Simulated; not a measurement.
A series in space group Fm-3m

All 4 crystals share space group Fm-3m (No. 225) and the same kinds of sites, 2 atoms in the primitive cell. They are database entries and needn't be the stable phases. The set is a selection: crystals with unstable modes on a coarse mesh or in a metal were left out. Cells are relaxed by PAW under the functional.

Quantity: harmonic phonons by finite displacements (no LO-TO term; negative means unstable), on a 2×2×2 q mesh. Level: r²SCAN, all-electron LAPW, scalar-relativistic.

```
crystal  cell (conventional)  k mesh  smearing (eV)  highest mode (cm⁻¹)  lowest at L (cm⁻¹)  lowest at X (cm⁻¹)  highest at Γ (cm⁻¹)
    KCl          a = 6.293 Å   6×6×6           none                  156                 105                58.7                  145
     KI          a = 7.092 Å   6×6×6           none                  129                52.5                30.8                  101
    LiH          a = 4.005 Å   8×8×8           none                    ?                   ?                   ?                    ?
   LiCl          a = 5.112 Å   8×8×8           none                  402                 115                 133                  193
```

Question: What did the calculation give for LiH?

Answer: highest mode = 1101 cm⁻¹, lowest at L = 277 cm⁻¹, lowest at X = 320 cm⁻¹, highest at Γ = 608 cm⁻¹.

Timing: 4 of the runs behind this (r2SCAN phonon) needed 18 s to 2.6 min of wall time each, on 1 to 2 threads of various AMD EPYC, Arm Neoverse and Intel Xeon processors. Launch command of the longest: `dft run input.yaml --threads 1 --pin off --max-ram 3072MiB --backend cpu --events-out ev --progress --plain --runs-dir out`. The hosts were shared with other jobs. The program was a development build.
